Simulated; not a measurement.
# SnS2: a relaxation, part 3 of 3

Aim: relax the cell and atoms of SnS2.

DFT PBEsol, scalar-relativistic, plane waves, PAW. The steps go on from the part before.

### 4 The same system, input altered

input.yaml reads:

```yaml
crystal:
  lattice:
    - [3.6758468805, 0.0, 0.0]
    - [-1.8379234402, 3.1833767789, 0.0]
    - [0.0, 0.0, 12.33894862]
  atoms:
    - { symbol: Sn, position: [0.33333333, 0.66666667, 0.62501007] }
    - { symbol: Sn, position: [0.66666667, 0.33333333, 0.12501007] }
    - { symbol: S, position: [0.66666667, 0.33333333, 0.74340412] }
    - { symbol: S, position: [0.33333333, 0.66666667, 0.24340412] }
    - { symbol: S, position: [0.0, 0.0, 0.00658781] }
    - { symbol: S, position: [0.0, 0.0, 0.50658781] }
basis:
  ecutwfc: 420
kpoints:
  mp_grid: { grid: [9, 9, 4] }
hamiltonian:
  xc: pbesol
scf:
  occupations: { method: gaussian, width: 0.02 }
  max_iter: 100
output:
  forces: true
  eigenvalues: true
  stress: true
relax:
  adjacent_minimum: "off"
  f_tol: 0.005
  max_steps: 80
  cell: { stress_tol: 0.05 }
total_charge: 6
```

Started as:

```
> dft run input.yaml --threads 4 --pin off --max-ram 9216MiB --backend cpu --events-out ev --progress --plain --runs-dir out
```

Output, cut to the lines that bear on the results:

```text
Warning: RAYON_NUM_THREADS=4 ignored (pool sized by the plan → 4); use --threads N
[...]
Pseudopotentials: kind: paw
Pseudopotential: Sn, paw, valence charge 14, recommended cutoff 420 eV (normal), Sn.paw
Pseudopotential: S, paw, valence charge 6, recommended cutoff 420 eV (normal), S.paw
Functional definition: PBEsol
[...]
Crystal: 6 atoms, lattice volume = 144.386 Å³
[...]
  atoms:
    - { symbol: Sn, position: [0.33333333333333337, 0.6666666666666667, 0.6217926497140214] }
    - { symbol: Sn, position: [0.6666666666666667, 0.3333333333333333, 0.12179264971402143] }
    - { symbol: S, position: [0.6666666666666667, 0.3333333333333333, 0.8414188490764117] }
    - { symbol: S, position: [0.33333333333333337, 0.6666666666666667, 0.3414188490764119] }
    - { symbol: S, position: [5.181176644054528e-33, 7.49522715842427e-33, -0.08820949879043324] }
    - { symbol: S, position: [-4.11949763983246e-33, -8.940495175500847e-33, 0.41179050120956673] }
```

Wall time 44 s (4 threads of Intel Xeon 6975P-C (Granite Rapids), shared host); peak memory 0.55 GiB.

### 5 Checking the result

The run converged and reported no error. Convergence says nothing about whether the input makes sense.

The suspect setting: total_charge is 6. The typed charge changes the electron count, so this is no longer the system that was meant.

To undo it: delete total_charge (the default then holds).

```tsv
run	ending	energy change	pressure (GPa)	gap (eV)	force (eV/Å)	cycles	time
step 3	converged	-	0.0	1.35	0.00	-	15 s
altered	converged	not comparable	0.0	0.00	0.00	-	44 s
```

After a change of charge the difference of the totals has no physical meaning; the Fermi level moves into a band, so no gap parts filled from empty levels (it was 1.35 eV) and the final volume goes from 140.41 to 147.65 Å³. A charged periodic cell is neutralised by a uniform background, so its energy and pressure also depend on the cell's size.

### 6 Results

The summary covers parts 1 to 3. Changes of volume or cell count from the first structure of part 1.

| quantity | value |
| --- | --- |
| relaxed cell | a = 3.651 Å, b = 3.651 Å, c = 12.162 Å, α = 90.00°, β = 90.00°, γ = 120.00° |
| space group (0.01 Å) | P6_3mc (No. 186) |
| volume | 23.40 Å³/atom |
| formation energy (elements from runs with the same settings, not shown) | -0.42 eV/atom |
| gap on the mesh | 1.35 eV |
| step 4, run with total_charge 6 (against step 3) | converged; not a sound result |

What this shows: The relaxed volume is 2.8 % smaller than at the start. Layers here are held mostly by dispersion, which this level lacks, so their spacing and the stiffness across them are unreliable there.

The gaps are Kohn-Sham values of a semilocal functional, not quasiparticle or optical gaps. Such gaps usually fall short of the measured ones.
